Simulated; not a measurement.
## BePd: strain energy, fitted

BePd, Pm-3m, a = 2.798 Å. The structure is a COD entry; whether it is the stable form wasn't checked. The program: PBEsol, PAW, 420 eV, Γ-centred 18×18×18 mesh on 2 atoms, Gaussian smearing 0.10 eV; no spin polarisation. Series: equal strain along all axes, cell held, atoms fixed by symmetry; x is the strain in per cent. y is the free energy over the unstrained cell, V0 = 10.948 Å³/atom.

| x (%) | y (meV/atom) |
| --- | --- |
| -3.0 | ? |
| -2.0 | 25.26 |
| -1.0 | 6.09 |
| 0.0 | 0.00 |
| 1.0 | 5.66 |
| 2.0 | 21.86 |
| 3.0 | 47.50 |

Task: Fit y = c2 x² + c3 x³ to the other rows, turn c2 into a modulus, and predict the missing energy.

Result: Least squares on the rows shown. y = 5.8961 x² − 0.20708 x³. In eV per unit strain² c2 is 58.96; the stiffness is B for this strain (E = 9/2 B V0 ε², shape held): 2 × 58.96 × 160.2 / (9 × 10.948) = 192 GPa. At x = -3.0 the fit asked for gives 58.66 meV/atom. The run gave 58.96 meV/atom, so the fit is 0.30 meV/atom too low, 0.51 % of the span of the series, against an rms of 0.04 meV/atom on the fitted rows. The row lies outside the fitted range. With a term in x⁴ added, a fit to the same known rows predicts 58.98 meV/atom, so most of the miss is curvature that the known rows already hold.

Run times: 7 of the runs behind this (PBEsol single point; inputs of 2 atoms) took 1.5 to 4 s of wall time each (median 1.5 s), on one thread of AMD EPYC 9R45 (Zen 5) or Arm Neoverse V1. Launch command: `dft run input.yaml --threads 1 --pin off --max-ram 2560MiB --backend cpu --events-out ev --progress --plain --runs-dir out`. The hosts were shared with other jobs. The program was a development build.
